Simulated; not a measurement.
Runs of the program on Hf2H2Pd. Symmetry: I4/mmm, No. 139, tetragonal system. The conventional cell has a = 3.241 Å, b = 3.241 Å, c = 12.062 Å, α = 90.00°, β = 90.00°, γ = 90.00°. Hf (site symmetry 4mm) is surrounded by 4 H at 2.08 Å. Pd (site symmetry 4/mmm) has 8 Hf at 2.86 Å and 4 Pd at 3.24 Å as nearest neighbours. H (site symmetry -4m2) has 4 Hf at 2.08 Å and 4 H at 2.29 Å as nearest neighbours. The cell comes from a database or a generator and needn't be the stable form of this composition.

```csv
level,spin,U,hubbard projectors,double counting,gap on the mesh (eV),pressure (GPa),largest force (eV/Å)
r2SCAN+U,off,"Hf d U = 5 eV, Pd d U = 5 eV",ortho-atomic (the default),fll (the default),none,(a),0.35
r2SCAN+U,off,"Hf d U = 3 eV, Pd d U = 3 eV",ortho-atomic (the default),fll (the default),none,2.2,0.26
r2SCAN,"SOC, no magnetisation",-,-,-,none,-2.3,0.13
r2SCAN+U,off,"Hf d U = 4 eV, Pd d U = 4 eV",ortho-atomic (the default),fll (the default),none,3.9,0.31
r2SCAN+U,off,"Hf d U = 1 eV, Pd d U = 1 eV",ortho-atomic (the default),fll (the default),none,-0.7,(b)
r2SCAN+U,off,"Hf d U = 2 eV, Pd d U = 2 eV",ortho-atomic (the default),fll (the default),none,0.7,0.21
r2SCAN,off,-,-,-,none,-2.0,(c)
```

Alike in all rows: task band structure; potentials or basis built-in PAW; cell as given; k mesh 11 × 11 × 11; cutoff (eV) 500; smearing fermi-dirac 0.05 eV.

**Question.** Estimate the missing entries.

**Answer.** (a) 5.8; (b) 0.16; (c) 0.11.

Caveats: the PAW data sets come from PBE, with cores solved anew for the run's functional, which leaves a small shift of forces and pressure; spin-orbit coupling is left out, which moves the levels of the heavy elements (some runs); U without spin polarisation on a metal has little footing (some runs); the U is typed as a test and isn't derived for this compound (some runs).

A k mesh can miss the band edges, and rows without SOC leave out spin-orbit coupling on Hf, Pd.

A gap of «none» marks a metal or a gap under the smearing width.

Wall-clock times with 5 atoms in the input: r2SCAN band structure, 45 s on 2 threads of Arm Neoverse V1; r2SCAN+U band structure (5 runs), 79 s to 1.8 min each on 2 threads of Arm Neoverse N1; r2SCAN band structure with spin-orbit coupling, 7.6 min on 2 threads of Arm Neoverse V1. Launch command: `dft run input.yaml --threads 2 --pin off --max-ram 5632MiB --backend cpu --events-out ev --progress --plain --runs-dir out`. Each time covers all that its run computed. The hosts were shared, and the program was a development build.
